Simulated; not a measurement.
**WN$_{2}$: energy along a strain**

WN$_{2}$, P6_3/mmc, a = 2.902 Å, c = 7.740 Å. The structure is a Materials Project entry; whether it is the stable form wasn't checked. The program: PBEsol, PAW, 420 eV, Γ-centred 12×12×4 mesh on 6 atoms, Gaussian smearing 0.05 eV; no spin polarisation. Cell vectors (Å): 2.902 0.000 0.000; -1.451 2.513 0.000; 0.000 0.000 7.740. The cell is strained by x per cent times the pattern (0 0 0 0 1 0) in the order xx yy zz yz xz xy (engineering shears), with fractional coordinates held. y is the free energy over the start, V0 = 9.405 Å³/atom. Symmetry makes y even in x.

| x (%) | y (meV/atom) |
| --- | --- |
| -2.00 | ? |
| -1.00 | 0.86 |
| 0.00 | 0.00 |
| 0.25 | 0.05 |
| 0.50 | 0.21 |
| 0.75 | 0.49 |
| 1.25 | 1.35 |
| 1.50 | 1.94 |
| 1.75 | 2.65 |

Problem. Fit y = c2 x² + c4 x⁴ to the other rows, get the stiffness along the pattern, and predict the missing energy.

Solution. Least squares on the rows shown. y = 0.8600 x² + 0.001606 x⁴. The clamped-ion stiffness p·C·p = 2 × 8.600 eV × 160.2 / 9.405 Å³ = 293 GPa, which is C55 in these axes. At x = -2.00 the fit asked for gives 3.47 meV/atom. The run gave 3.46 meV/atom, so the fit is 0.01 meV/atom too high, a small miss on the scale of the series.

Spin–orbit coupling is left out, which can shift energies with elements as heavy as these.

Cost: 9 runs of about 1.6 core-minutes in all, on Intel Xeon Platinum 8375C (Ice Lake) (shared hosts).